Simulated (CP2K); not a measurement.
Crystal: Pa.

```
Pa
1.0
     3.21309    0.00000    0.00000
    -1.58154    2.79691    0.00000
    -0.81577   -1.39845    2.77539
Pa
1
Direct
  0.00000 0.00000 0.00000
```

Base run:

- Program: CP2K 2026.2
- Functional: LDA
- Potentials or basis: GTH_POTENTIALS Pa GTH-PBE-q13; DZVP-MOLOPT-SR-GTH basis
- Density cutoff: 9184 eV
- k mesh: 11 × 11 × 11
- Occupations: fermi-dirac, width 0.05 eV
- Spin: no spin polarisation

Its results: band gap on the k mesh none (metal or under the smearing width); pressure -5.0 GPa.

After a change of settings the same cell gave: band gap on the k mesh none (metal or under the smearing width); pressure -10.5 GPa. Which change was it?
A. functional from LDA to rev-vdW-DF2
B. functional from LDA to PBE
C. functional from LDA to HLE17
D. functional from LDA to PBEsol

C.

Caveats: the potentials were made for another functional, which shifts forces and pressure; spin-orbit coupling is left out, which moves the levels of the heavy elements; the basis of atomic orbitals isn't converged, which shifts pressures, moduli and gaps; the potentials were made for a functional far from this one (some runs).

Timing: 7 timed runs behind this took 2.8 to 6.2 min of wall time each (median 3 min), on 4 threads of AMD EPYC 9R45 (Zen 5). For example: LDA single point, 2.8 min; PBEsol single point, 2.9 min; rev-vdW-DF2 single point, 3.1 min; HLE17 single point, 6.2 min. Each time covers all that its run computed. The hosts were shared with other jobs, which can slow a run.
